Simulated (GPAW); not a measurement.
Crystal: AlP.

```
CELL_PARAMETERS angstrom
0.00000 2.72550 2.72550
2.72550 0.00000 2.72550
2.72550 2.72550 0.00000
ATOMIC_POSITIONS crystal
P 0.75000 0.75000 0.75000
Al 0.00000 0.00000 0.00000
```

Base run:

* Program: GPAW 26.7.0
* Functional: PBE0
* Potentials or basis: GPAW PAW data sets (gpaw-data 1.2.1)
* Cutoff: 450 eV
* Basis: pw
* k mesh: 6 × 6 × 6
* Occupations: fermi-dirac, width 0.05 eV
* Spin: no spin polarisation

Its results: band gap on the k mesh 2.93 eV, indirect (least direct gap 4.95 eV).

Task: The run is repeated on the same cell with these changes: functional from PBE0 to HSE03; k mesh from 6 × 6 × 6 to 4 × 4 × 4. What comes out?

Result: Band gap on the k mesh 2.38 eV, indirect (least direct gap 4.35 eV).

Several settings changed at once, so the effect can't be laid on one alone.

Caveats: some runs use coarse meshes; exact exchange converges slowly with the k mesh, and this mesh is small (some runs).

A k mesh can miss the band edges.

Wall times with 2 atoms in the input: PBE0 single point, 4.1 min on 8 MPI ranks of Intel Xeon 6975P-C (Granite Rapids); HSE03 single point, 5.5 min on one thread of Arm Neoverse V2. This isn't a like-for-like benchmark. The hosts were shared, so the times are rough.
